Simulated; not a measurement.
Pb:

```
Pb
1.0
     3.03861   -1.75032    0.00000
     3.03861    1.75032    0.00000
    -2.11546    0.00000    6.09522
Pb
2
Direct
  0.90851 0.90851 0.72629
  0.09149 0.09149 0.27371
```

This isn't the form of Pb at room conditions, which is fcc.

Base run:

- Program: an electronic-structure code
- Functional: r2SCAN
- Potentials or basis: all-electron LAPW, scalar-relativistic
- Cutoff: 174 eV (chosen from the basis error)
- Basis error allowed: 0.001 eV/atom
- k mesh: 9 × 9 × 5
- Occupations: fermi-dirac, width 0.05 eV
- Spin: no spin polarisation

Its results: pressure -0.4 GPa; largest force 0.153 eV/Å.

Q: The run is repeated on the same cell with these changes: functional from r2SCAN to LDA. What comes out?

A: Pressure -3.2 GPa; largest force 0.177 eV/Å.

Run times: of two timed runs behind this, the shorter took 25 s of wall time and the longer 28 s, on one thread of AMD EPYC 7R43 (Zen 3) or Intel Xeon 6975P-C (Granite Rapids). Shared hosts; development build.
